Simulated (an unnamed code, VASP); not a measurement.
## Two plane-wave programs on GaP

File INCAR:

```
  PREC = Accurate
  ENCUT = 520
  EDIFF = 1E-6
  ISMEAR = 0
  SIGMA = 0.05
  LREAL = F
  LASPH = T
  NELM = 100
  ALGO = Normal
  ISIF = 2
  LWAVE = F
  LCHARG = F
  GGA = PE
  NBANDS = 26
```

Contents of KPOINTS:

```
regular mesh
0
Gamma
  6 6 4
```

POSCAR

```
GaP
1.0
    0.0000000000     -2.7525368107     -2.7525368107
    0.0000000000      2.7525368107     -2.7525368107
    5.5050736214      0.0000000000      0.0000000000
Ga P
2 2
Direct
    0.5000000000      0.5000000000      0.5000000000
    0.0000000000      0.0000000000      0.0000000000
    1.0000000000      0.5000000000      0.2500000000
    0.5000000000      0.0000000000      0.7500000000
```

Input for the unnamed code:

```yaml
crystal:
  lattice:
    - [0.0, -2.7525368107, -2.7525368107]
    - [0.0, 2.7525368107, -2.7525368107]
    - [5.5050736214, 0.0, 0.0]
  atoms:
    - { symbol: Ga, position: [0.5, 0.5, 0.5] }
    - { symbol: Ga, position: [0.0, 0.0, 0.0] }
    - { symbol: P, position: [1.0, 0.5, 0.25] }
    - { symbol: P, position: [0.5, 0.0, 0.75] }
basis:
  ecutwfc: 420
kpoints:
  mp_grid: { grid: [6, 6, 4] }
hamiltonian:
  xc: pbe
scf:
  occupations: { method: gaussian, width: 0.05 }
output:
  forces: true
  stress: true
  eigenvalues: true
  write_density: true
  write_potential: true
  elf: true
  volumetric_format: npy
```

Alike in both runs: task single point; functional PBE; k mesh 6 × 6 × 4; occupations gaussian, width 0.05 eV; no spin polarisation.

|  | VASP | unnamed code |
| --- | --- | --- |
| version | VASP 6.6.1 | unnamed code |
| potentials or method | VASP PAW PBE potentials, release 64 (Ga_d, P) | scalar-relativistic, plane waves, PAW |
| plane-wave cutoff (eV) | 520 | 420 |
| valence electrons in the cell | 36 | 36 |

|  | VASP | unnamed code | unnamed code less VASP |
| --- | --- | --- | --- |
| gap on the k mesh at the Fermi level (eV) | 1.58 | 1.58 | +0.003 |
| least direct gap on the mesh (eV) | 1.58 | 1.58 | +0.003 |
| pressure (GPa) | 0.0 | 0.0 | +0.04 |

Caveats: the run breaks the cell's symmetry a little (VASP). A k mesh can miss the band edges.

How long it took:

- unnamed code: 4.5 s of wall time on 1 thread of a virtual AMD Turin (Zen 5), started by `dft run input.yaml --threads 1 --pin off --max-ram 2560MiB --backend cpu --events-out ev --progress --plain --runs-dir out`.

Each time is that of a single run on a shared host, so it is rough. A time includes anything else that the run computed. The unnamed code was a development build. These times show the scale of the cost.
